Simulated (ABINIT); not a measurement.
The system is GeS.

```
Ge S
1.0
     1.93412   -5.52900    0.00000
     1.93412    5.52900    0.00000
     0.00000    0.00000    3.86175
Ge S
2 2
Direct
  0.13830 0.86170 0.25000
  0.86170 0.13830 0.75000
  0.35090 0.64910 0.25000
  0.64910 0.35090 0.75000
```

Measurements of this composition are mostly on another form, of space group No. 62.

Base run:

```yaml
Program: ABINIT 10.8.3 (patched build)
Functional: PBE
Potentials_or_basis: JTH PAW PBE v2.0
Cutoff: 599 eV
k_mesh: 7 × 7 × 7
Occupations: fermi-dirac, width 0.05 eV
Spin: no spin polarisation
```

Its results: pressure 1.3 GPa; largest force 0.258 eV/Å.

Task: The run is repeated on the same cell with these changes: functional from PBE to PBEsol. What comes out?

Result: Pressure -2.0 GPa; largest force 0.183 eV/Å.

PBEsol binds more tightly than PBE, so the same cell stands under less pressure.

Caveats: the PAW data sets were made with another functional, which shifts forces and pressure a little (some runs).

Timing: of two timed runs behind this (inputs of 4 atoms), the shorter needed 4.2 min of wall time and the longer 9.5 min, on one thread of Intel Xeon Platinum 8259CL (Skylake/Cascade Lake) or Intel Xeon Platinum 8488C (Sapphire Rapids). The hosts were shared, so the times are rough.
